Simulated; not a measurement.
# ⁴³Ca fingerprints of the forms of CaSiO3

The numbers come from a DFT calculation (PBE, plane waves and PAW, scalar-relativistic, 420 eV cutoff). Q(⁴³Ca) = -40.80 mb, I = 7/2. The cells come from the Materials Project (computed, not necessarily observed phases), with the atoms as given. Calculated pressures reach 4 GPa in size and forces 0.4 eV/Å in them. Spin–orbit coupling is left out.

Problem. Rank the structures by their largest ⁴³Ca |C_Q|, smallest first.
A. P2_1/c, 60 atoms in the cell run; Ca sites: (1) 7 O at 2.35–2.61 Å. (2) 6 O at 2.31–2.49 Å. (3) 6 O at 2.27–2.54 Å.
B. P-1, 30 atoms in the cell run; Ca sites: (1) 6 O at 2.35–2.48 Å. (2) 6 O at 2.30–2.63 Å; also 1 O at 3.01 Å. (3) 8 O at 2.36–2.75 Å.

Solution. A (2.29 MHz), B (3.78 MHz).

Cost: of two timed runs behind this (inputs of 30 to 60 atoms), the shorter took 49 s of wall time and the longer 3.9 min, on one thread of Arm Neoverse V1 or Arm Neoverse V2. The hosts were shared, and the program was a development build.
